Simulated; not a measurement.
LaGa2Ni with kpoints.mp_grid.grid changed

Computed with a plane-wave PAW code (scalar-relativistic, PAW set soft_2): PBE, no spin polarisation, 420 eV cutoff, k-mesh 8×8×8. These are the settings of the reference run.

Cell:

```yaml
crystal:
  lattice:
    - [2.13570, -8.86887, 0.00000]
    - [2.13570, 8.86887, 0.00000]
    - [0.00000, 0.00000, 4.24568]
  atoms:
    - { symbol: Ga, position: [0.50000, 0.50000, 0.00000] }
    - { symbol: Ga, position: [0.00000, 0.00000, 0.50000] }
    - { symbol: Ga, position: [0.29102, 0.70898, 0.50000] }
    - { symbol: Ga, position: [0.70898, 0.29102, 0.50000] }
    - { symbol: La, position: [0.14080, 0.85920, 0.00000] }
    - { symbol: La, position: [0.85920, 0.14080, 0.00000] }
    - { symbol: Ni, position: [0.42807, 0.57193, 0.50000] }
    - { symbol: Ni, position: [0.57193, 0.42807, 0.50000] }
```

The reference run of this cell is solved again as a single point with these keys changed:

| key | reference run | changed run |
| --- | --- | --- |
| kpoints.mp_grid.grid | [8, 8, 8] | [6, 6, 6] |

How far do the results move?



```
                                    quantity  reference run  changed run
energy, changed less reference (meV an atom)              0          6.0
                              pressure (GPa)            0.0         -0.1
                        largest force (eV/Å)           0.00         0.07
                        gap on the mesh (eV)           0.00         0.00
```

The energy moves by 6.0 meV an atom (0.05 eV for the cell). It took 9 iterations from the trained starting density.

Caveats: the reference run: a metal with Cr, Mn, Fe, Co or Ni was run without spin, and may be magnetic; a single point, atoms not relaxed again.

Of two timed runs behind this (inputs of 8 atoms), the shorter took 7 s of wall time and the longer 90 s, on 8 threads of AMD EPYC 7R43 (Zen 3). For example: PBE cell relaxation, 90 s. Launch command: `dft run input.yaml --threads 8 --pin off --max-ram 14336MiB --backend cpu --events-out ev --progress --plain --runs-dir out`. The hosts were shared, so the times are rough. The program was a development build.
